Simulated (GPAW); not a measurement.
# Pb (P6_3/mmc) in GPAW: further runs

One crystal, Pb, is run at these levels: PBEsol; tasks: relaxation of cell and atoms.

Everything below comes from runs of GPAW 26.7.0. Logs are shortened: lines on timing, memory, paths and dates and some standing lists are left out, and cuts for length are marked. The log counts tension as positive stress, the text compression.

**1. The structure**

The structure is hexagonal, space group P6_3/mmc (No. 194). The conventional cell has a = 3.480 Å, b = 3.480 Å, c = 5.590 Å, α = 90.00°, β = 90.00°, γ = 120.00°. Around Pb (site symmetry -6m2) lie 12 Pb at 3.44 to 3.48 Å.

This isn't the form of Pb at room conditions, which is fcc.

**2. Relaxation of cell and atoms, PBEsol**

Contents of run.py:

```python
from ase import Atoms
from ase.filters import FrechetCellFilter
from ase.io import write
from ase.optimize import BFGS
from gpaw import GPAW, PW, setup_paths

setup_paths.insert(0, '.')

atoms = Atoms(['Pb', 'Pb'],
              cell=[[3.48, 0.0, 0.0],
                    [-1.74, 3.0137684052, 0.0],
                    [0.0, 0.0, 5.59]],
              scaled_positions=[[0.6666666667, 0.3333333333, 0.75],
                                [0.3333333333, 0.6666666667, 0.25]],
              pbc=True)

calc = GPAW(mode=PW(600),
            xc='PBEsol',
            kpts={'size': (7, 7, 4), 'gamma': True},
            occupations={'name': 'fermi-dirac', 'width': 0.05},
            nbands=24,
            convergence={'density': 1e-05, 'forces': 0.0001},
            maxiter=150,
            txt='gpaw.txt')
atoms.calc = calc
opt = BFGS(FrechetCellFilter(atoms), trajectory='relax.traj', logfile='-')
done = opt.run(fmax=0.02, steps=60)
calc.write('gs.gpw')
write('result.traj', atoms)
print('Converged:', done)
print('Cell:', atoms.cell.cellpar().round(4))
print('Volume:', round(atoms.get_volume(), 4))
print(atoms.get_scaled_positions().round(5))
```

Potentials or basis: PAW data sets generated in the run's folder for this functional, pw.

Started as:

```bash
gpaw-setup -f PBEsol Pb
OMP_NUM_THREADS=1 python run.py
```

gpaw.txt:

```text
__  _  _
 | _ |_)|_||  |
 |__||  | ||/\| - 26.7.0

Input parameters:
  mode=PW(ecut=600.0),
  convergence={'density': 1e-05, 'forces': 0.0001},
  kpts=MonkhorstPack(size=(7, 7, 4), gamma=True),
  maxiter=150,
  nbands=24,
  occupations=Occupations(name='fermi-dirac', width=0.05),
  xc=XC(name='PBEsol')

Diagonalizing LCAO Hamiltonian
Converting LCAO to pw mode

           Pb

        Pb

Atoms  # Å, Bohr magnetons
|   | symbol |         x |        y |        z |    initial magnetic moments |
|---|--------|-----------|----------|----------|-----------------------------|
| 0 |     Pb |  1.740000 | 1.004589 | 4.192500 | ( 0.0000,  0.0000,  0.0000) |
| 1 |     Pb | -0.000000 | 2.009179 | 1.397500 | ( 0.0000,  0.0000,  0.0000) |

Unit cell  # Å
| periodic |         x |        y |        z |  lengths |     angles |
|----------|-----------|----------|----------|----------|------------|
|      yes |  3.480000 | 0.000000 | 0.000000 | 3.480000 |  90.000000 |
|      yes | -1.740000 | 3.013768 | 0.000000 | 3.480000 |  90.000000 |
|      yes |  0.000000 | 0.000000 | 5.590000 | 5.590000 | 120.000000 |

Number of symmetries: 12
Symmetry operations  # r_c * U_cc + t_c -> r_c
|    | kind |            matrix            |
|----|------|------------------------------|
|  0 |  σ   |  1, 1, 0,  0,-1, 0,  0, 0, 1 |
|  1 |  S6  |  1, 1, 0, -1, 0, 0,  0, 0,-1 |
|  2 |  E   |  1, 0, 0,  0, 1, 0,  0, 0, 1 |
|  3 |  C2  |  1, 0, 0, -1,-1, 0,  0, 0,-1 |
|  4 |  C2  |  0, 1, 0,  1, 0, 0,  0, 0,-1 |
|  5 |  C3  |  0, 1, 0, -1,-1, 0,  0, 0, 1 |
|  6 |  S6  |  0,-1, 0,  1, 1, 0,  0, 0,-1 |
|  7 |  σ   |  0,-1, 0, -1, 0, 0,  0, 0, 1 |
|  8 |  σ   | -1, 0, 0,  1, 1, 0,  0, 0, 1 |
|  9 |  i   | -1, 0, 0,  0,-1, 0,  0, 0,-1 |
| 10 |  C3  | -1,-1, 0,  1, 0, 0,  0, 0, 1 |
| 11 |  C2  | -1,-1, 0,  0, 1, 0,  0, 0,-1 |
[... 147 lines left out ...]
|          5 |        -9.144 |     2.000 |
|          6 |        -9.103 |     2.000 |
|          7 |        -9.103 |     2.000 |
|          8 |        -8.905 |     2.000 |
|          9 |        -8.905 |     2.000 |
|         10 |        -4.112 |     2.000 |
[... 8 lines left out ...]
|         19 |        16.900 |     0.000 |
|         20 |        19.410 |     0.000 |
|        ... |               |           |
|         23 |        20.653 |     0.000 |

No gap
No difference between direct/indirect transitions

Stress tensor  # eV/Ang^3
|         x |         y |        z |
|-----------|-----------|----------|
| -0.004901 | -0.000000 | 0.000000 |
| -0.000000 | -0.004901 | 0.000000 |
|  0.000000 |  0.000000 | 0.001277 |

Forces  # eV/Ang
|        x |        y |        z |
|----------|----------|----------|
|  0.00000 |  0.00000 |  0.00006 |  # Pb   0
| -0.00000 | -0.00000 | -0.00006 |  # Pb   1

Interpolating wave functions to new cell

           Pb

        Pb

Atoms  # Å, Bohr magnetons
|   | symbol |         x |        y |        z |    initial magnetic moments |
|---|--------|-----------|----------|----------|-----------------------------|
| 0 |     Pb |  1.741787 | 1.005621 | 4.191380 | ( 0.0000,  0.0000,  0.0000) |
| 1 |     Pb | -0.000000 | 2.011242 | 1.397126 | ( 0.0000,  0.0000,  0.0000) |
[... 170 lines left out ...]
|          5 |        -9.164 |     2.000 |
|          6 |        -9.125 |     2.000 |
|          7 |        -9.125 |     2.000 |
|          8 |        -8.926 |     2.000 |
|          9 |        -8.926 |     2.000 |
|         10 |        -4.121 |     2.000 |
[... 8 lines left out ...]
|         19 |        16.865 |     0.000 |
|         20 |        19.381 |     0.000 |
|        ... |               |           |
|         23 |        20.636 |     0.000 |

No gap
No difference between direct/indirect transitions

Stress tensor  # eV/Ang^3
|         x |         y |         z |
|-----------|-----------|-----------|
| -0.004096 | -0.000000 |  0.000000 |
| -0.000000 | -0.004096 | -0.000000 |
|  0.000000 | -0.000000 |  0.001446 |

Forces  # eV/Ang
|        x |       y |        z |
|----------|---------|----------|
|  0.00000 | 0.00000 |  0.00002 |  # Pb   0
| -0.00000 | 0.00000 | -0.00002 |  # Pb   1

Interpolating wave functions to new cell

           Pb

        Pb

Atoms  # Å, Bohr magnetons
|   | symbol |         x |        y |        z |    initial magnetic moments |
|---|--------|-----------|----------|----------|-----------------------------|
| 0 |     Pb |  1.751811 | 1.011409 | 4.182949 | ( 0.0000,  0.0000,  0.0000) |
| 1 |     Pb | -0.000000 | 2.022817 | 1.394312 | ( 0.0000,  0.0000,  0.0000) |

Unit cell  # Å
| periodic |         x |         y |         z |  lengths |     angles |
|----------|-----------|-----------|-----------|----------|------------|
|      yes |  3.503622 | -0.000000 | -0.000000 | 3.503622 |  90.000000 |
|      yes | -1.751811 |  3.034226 |  0.000000 | 3.503622 |  90.000000 |
|      yes |  0.000000 |  0.000000 |  5.577262 | 5.577262 | 120.000000 |
[... 164 lines left out ...]
|          5 |        -9.269 |     2.000 |
|          6 |        -9.237 |     2.000 |
|          7 |        -9.237 |     2.000 |
|          8 |        -9.037 |     2.000 |
|          9 |        -9.037 |     2.000 |
|         10 |        -4.167 |     2.000 |
[... 8 lines left out ...]
|         19 |        16.677 |     0.000 |
|         20 |        19.235 |     0.000 |
|        ... |               |           |
|         23 |        20.590 |     0.000 |

No gap
No difference between direct/indirect transitions

Stress tensor  # eV/Ang^3
|        x |         y |         z |
|----------|-----------|-----------|
| 0.000193 |  0.000000 |  0.000000 |
| 0.000000 |  0.000193 | -0.000000 |
| 0.000000 | -0.000000 |  0.001962 |

Forces  # eV/Ang
|        x |        y |        z |
|----------|----------|----------|
|  0.00000 | -0.00000 |  0.00000 |  # Pb   0
| -0.00000 |  0.00000 | -0.00000 |  # Pb   1

Interpolating wave functions to new cell

           Pb

        Pb

Atoms  # Å, Bohr magnetons
|   | symbol |         x |        y |        z |    initial magnetic moments |
|---|--------|-----------|----------|----------|-----------------------------|
| 0 |     Pb |  1.752226 | 1.011648 | 4.180778 | ( 0.0000,  0.0000,  0.0000) |
| 1 |     Pb | -0.000000 | 2.023297 | 1.393588 | ( 0.0000,  0.0000,  0.0000) |

Unit cell  # Å
| periodic |         x |        y |         z |  lengths |     angles |
|----------|-----------|----------|-----------|----------|------------|
|      yes |  3.504453 | 0.000000 | -0.000000 | 3.504453 |  90.000000 |
|      yes | -1.752226 | 3.034945 |  0.000000 | 3.504453 |  90.000000 |
|      yes |  0.000000 | 0.000000 |  5.574366 | 5.574366 | 120.000000 |

Number of symmetries: 12
Symmetry operations  # r_c * U_cc + t_c -> r_c
|    | kind |            matrix            |
|----|------|------------------------------|
|  0 |  σ   |  1, 1, 0,  0,-1, 0,  0, 0, 1 |
|  1 |  S6  |  1, 1, 0, -1, 0, 0,  0, 0,-1 |
|  2 |  E   |  1, 0, 0,  0, 1, 0,  0, 0, 1 |
|  3 |  C2  |  1, 0, 0, -1,-1, 0,  0, 0,-1 |
|  4 |  C2  |  0, 1, 0,  1, 0, 0,  0, 0,-1 |
|  5 |  C3  |  0, 1, 0, -1,-1, 0,  0, 0, 1 |
|  6 |  S6  |  0,-1, 0,  1, 1, 0,  0, 0,-1 |
|  7 |  σ   |  0,-1, 0, -1, 0, 0,  0, 0, 1 |
|  8 |  σ   | -1, 0, 0,  1, 1, 0,  0, 0, 1 |
|  9 |  i   | -1, 0, 0,  0,-1, 0,  0, 0,-1 |
| 10 |  C3  | -1,-1, 0,  1, 0, 0,  0, 0, 1 |
| 11 |  C2  | -1,-1, 0,  0, 1, 0,  0, 0,-1 |
[... 164 lines left out ...]
No gap
No difference between direct/indirect transitions

Stress tensor  # eV/Ang^3
|        x |        y |        z |
|----------|----------|----------|
| 0.000300 | 0.000000 | 0.000000 |
| 0.000000 | 0.000300 | 0.000000 |
| 0.000000 | 0.000000 | 0.001711 |

Forces  # eV/Ang
|        x |       y |        z |
|----------|---------|----------|
| -0.00000 | 0.00000 | -0.00003 |  # Pb   0
|  0.00000 | 0.00000 |  0.00003 |  # Pb   1

Interpolating wave functions to new cell

           Pb

        Pb

Atoms  # Å, Bohr magnetons
|   | symbol |         x |        y |        z |    initial magnetic moments |
|---|--------|-----------|----------|----------|-----------------------------|
| 0 |     Pb |  1.752955 | 1.012069 | 4.169884 | ( 0.0000,  0.0000,  0.0000) |
| 1 |     Pb | -0.000000 | 2.024138 | 1.389959 | ( 0.0000,  0.0000,  0.0000) |

Unit cell  # Å
| periodic |         x |         y |         z |  lengths |     angles |
|----------|-----------|-----------|-----------|----------|------------|
|      yes |  3.505910 | -0.000000 | -0.000000 | 3.505910 |  90.000000 |
|      yes | -1.752955 |  3.036207 | -0.000000 | 3.505910 |  90.000000 |
|      yes |  0.000000 | -0.000000 |  5.559843 | 5.559843 | 120.000000 |
[... 164 lines left out ...]
|          5 |        -9.248 |     2.000 |
|          6 |        -9.219 |     2.000 |
|          7 |        -9.219 |     2.000 |
|          8 |        -9.015 |     2.000 |
|          9 |        -9.015 |     2.000 |
|         10 |        -4.159 |     2.000 |
[... 8 lines left out ...]
|         19 |        16.675 |     0.000 |
|         20 |        19.258 |     0.000 |
|        ... |               |           |
|         23 |        20.716 |     0.000 |

No gap
No difference between direct/indirect transitions

Stress tensor  # eV/Ang^3
|        x |         y |        z |
|----------|-----------|----------|
| 0.000234 |  0.000000 | 0.000000 |
| 0.000000 |  0.000234 | 0.000000 |
| 0.000000 | -0.000000 | 0.000193 |

Forces  # eV/Ang
|       x |        y |        z |
|---------|----------|----------|
| 0.00000 | -0.00000 | -0.00003 |  # Pb   0
| 0.00000 |  0.00000 |  0.00003 |  # Pb   1

# Writing to gs.gpw (mode='')
```

Run time: 32 s. Hardware: 1 thread of AMD EPYC 9R45 (Zen 5), shared host; peak memory 0.27 GiB.

Results:

* Free energy: -8.4797 eV
* Relaxed volume: 29.59 Å³/atom
* Relaxed cell: a = 3.506 Å, b = 3.506 Å, c = 5.560 Å, α = 90.00°, β = 90.00°, γ = 120.00°
* Space group after relaxing (to 0.05 Å): P6_3/mmc (No. 194)
* Energy gained by relaxing: 1.4 meV/atom
* Ionic steps: 5
* Pressure after relaxing: 0.0 GPa
* Band gap on the k mesh: none (metal or under the smearing width)

The path:
| step | energy change (eV) | largest force (eV/Å) | pressure (GPa) | volume (Å³) |
| --- | --- | --- | --- | --- |
| 1 | 0.0000 | 0.0001 | 0.46 | 58.63 |
| 2 | -0.0006 | 0.0000 | 0.36 | 58.73 |
| 3 | -0.0025 | 0.0000 | -0.13 | 59.29 |
| 4 | -0.0025 | 0.0000 | -0.12 | 59.29 |
| 5 | -0.0027 | 0.0000 | -0.04 | 59.18 |

Final structure:
```
Pb
1.0
     3.50591    0.00000    0.00000
    -1.75295    3.03621    0.00000
     0.00000    0.00000    5.55984
Pb
2
Cartesian
  1.7530 1.0121 4.1699
  0.0000 2.0241 1.3900
```

Levels at points of the mesh, in eV from the Fermi level:
| k point | band 11 | band 12 | band 13 | band 14 | band 15 | band 16 | band 17 | band 18 |
| --- | --- | --- | --- | --- | --- | --- | --- | --- |
| (0.00, 0.00, 0.00) | -12.00 | -7.93 | -4.39 | 5.21 | 5.21 | 7.14 | 7.14 | 8.13 |
| (0.00, 0.00, 0.50) | -10.70 | -10.70 | 1.02 | 1.02 | 6.14 | 6.14 | 6.14 | 6.14 |

Caveat: the real-space grid changes only in steps as the cell moves.

**3. Relaxation of cell and atoms, PBEsol, target pressure 2 GPa, at which the enthalpy is minimised**

Edit run.py of step 2 so:

```diff
@@ -4,2 +4,3 @@
 from ase.optimize import BFGS
+from ase.units import GPa
 from gpaw import GPAW, PW, setup_paths
@@ -25,3 +26,3 @@
 atoms.calc = calc
-opt = BFGS(FrechetCellFilter(atoms), trajectory='relax.traj', logfile='-')
+opt = BFGS(FrechetCellFilter(atoms, scalar_pressure=2 * GPa), trajectory='relax.traj', logfile='-')
 done = opt.run(fmax=0.02, steps=60)
```

Potentials or basis: PAW data sets generated in the run's folder for this functional, pw.

Started as:

```bash
gpaw-setup -f PBEsol Pb
OMP_NUM_THREADS=1 python run.py
```

It took 39 s on 1 thread of AMD EPYC 9R45 (Zen 5), shared host; peak memory 0.27 GiB.

Results (log left out):

- Free energy: -8.4673 eV
- Relaxed volume: 28.52 Å³/atom
- Relaxed cell: a = 3.462 Å, b = 3.462 Å, c = 5.495 Å, α = 90.00°, β = 90.00°, γ = 120.00°
- Space group after relaxing (to 0.05 Å): P6_3/mmc (No. 194)
- Energy change on relaxing (the enthalpy is what falls): +4.7 meV/atom
- Ionic steps: 6
- Pressure after relaxing: 2.0 GPa
- Band gap on the k mesh: none (metal or under the smearing width)

Step by step:
```tsv
step	energy change (eV)	largest force (eV/Å)	pressure (GPa)	volume (Å³)
1	0.0000	0.0001	0.46	58.63
2	0.0009	0.0000	0.77	58.27
3	0.0120	0.0000	2.14	56.88
4	0.0111	0.0000	2.07	56.94
5	0.0093	0.0000	1.95	57.06
6	0.0094	0.0000	1.96	57.05
```

Final structure:
```
Pb
1.0
     3.46245    0.00000    0.00000
    -1.73122    2.99857    0.00000
     0.00000    0.00000    5.49480
Pb
2
Cartesian
  1.7312 0.9995 4.1211
  0.0000 1.9990 1.3737
```

Levels at points of the mesh, in eV from the Fermi level:
| k point | band 11 | band 12 | band 13 | band 14 | band 15 | band 16 | band 17 | band 18 |
| --- | --- | --- | --- | --- | --- | --- | --- | --- |
| (0.00, 0.00, 0.00) | -12.25 | -7.95 | -4.57 | 5.43 | 5.43 | 7.44 | 7.44 | 8.48 |
| (0.00, 0.00, 0.50) | -10.90 | -10.90 | 1.11 | 1.11 | 6.40 | 6.40 | 6.40 | 6.40 |

Caveat: the real-space grid changes only in steps as the cell moves.

**4. Relaxation of cell and atoms, PBEsol, target pressure 5 GPa, at which the enthalpy is minimised**

Edit run.py of step 3 so:

```diff
@@ -26,3 +26,3 @@
 atoms.calc = calc
-opt = BFGS(FrechetCellFilter(atoms, scalar_pressure=2 * GPa), trajectory='relax.traj', logfile='-')
+opt = BFGS(FrechetCellFilter(atoms, scalar_pressure=5 * GPa), trajectory='relax.traj', logfile='-')
 done = opt.run(fmax=0.02, steps=60)
```

Started as:

```bash
gpaw-setup -f PBEsol Pb
OMP_NUM_THREADS=1 python run.py
```

Wall time 41 s (1 thread of AMD EPYC 9R45 (Zen 5), shared host); peak memory 0.26 GiB.

Results (log left out):

* Free energy: -8.4129 eV
* Relaxed volume: 27.25 Å³/atom
* Relaxed cell: a = 3.410 Å, b = 3.410 Å, c = 5.410 Å, α = 90.00°, β = 90.00°, γ = 120.00°
* Space group after relaxing (to 0.05 Å): P6_3/mmc (No. 194)
* Energy change on relaxing (the enthalpy is what falls): +31.8 meV/atom
* Ionic steps: 6
* Pressure after relaxing: 5.0 GPa
* Band gap on the k mesh: none (metal or under the smearing width)

Step by step:
```csv
step,energy change (eV),largest force (eV/Å),pressure (GPa),volume (Å³)
1,0.0000,0.0001,0.46,58.63
2,0.0055,0.0000,1.42,57.59
3,0.0750,0.0000,5.44,54.16
4,0.0645,0.0000,5.01,54.48
5,0.0639,0.0000,4.98,54.50
6,0.0635,0.0000,4.98,54.50
```

Final structure:
```yaml
crystal:
  lattice:
    - [3.41048, 0.00000, 0.00000]
    - [-1.70524, 2.95356, 0.00000]
    - [0.00000, 0.00000, 5.41021]
  atoms:
    - { symbol: Pb, position: [0.66667, 0.33333, 0.75000] }
    - { symbol: Pb, position: [0.33333, 0.66667, 0.25000] }
```

Levels at points of the mesh, in eV from the Fermi level:
```tsv
k point	band 10	band 11	band 12	band 13	band 14	band 15	band 16	band 17	band 18	band 19
(0.00, 0.00, 0.00)	-16.83	-12.58	-7.96	-4.79	5.70	5.70	7.82	7.82	8.95	8.98
(0.00, 0.00, 0.50)	-16.91	-11.16	-11.16	1.24	1.24	6.71	6.71	6.71	6.71	9.19
```

Caveat: the real-space grid changes only in steps as the cell moves.

(Continued in part 2 of 2.)
